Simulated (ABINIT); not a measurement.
SiC (Moissanite 3C):

```xyz
2
Lattice="0.0000 2.1790 2.1790 2.1790 0.0000 2.1790 2.1790 2.1790 0.0000" Properties=species:S:1:pos:R:3 pbc="T T T"
Si    0.0000    0.0000    0.0000
C     3.2685    3.2685    3.2685
```

Base run:

| Property | Result |
| --- | --- |
| Program | ABINIT 10.8.3 (patched build) |
| Functional | HSE06 |
| Potentials or basis | SG15 NC PBE v1.2 |
| Cutoff | 816 eV |
| k mesh | 8 × 8 × 8 |
| Occupations | fixed |
| Spin | no spin polarisation |

Its results: band gap on the k mesh 2.32 eV, indirect (least direct gap 5.78 eV).

Q: The run is repeated on the same cell with these changes: functional from HSE06 to PBE. What comes out?

A: Band gap on the k mesh 1.38 eV, indirect (least direct gap 4.53 eV).

HSE06 gives the wider gap, since exact exchange removes part of the self-interaction.

Caveats: Libxc's HSE differs a little from that of other programs (some runs).

A k mesh can miss the band edges.

Wall time of the runs with 2 atoms in the input: PBE single point, 1.3 s; HSE06 single point, 14 min. They ran on 8 MPI ranks of Arm Neoverse V2. Launch command: `mpirun --bind-to none -np 8 abinit run.abi > log 2>&1`. This isn't a like-for-like benchmark. The hosts were shared, so the times are rough.
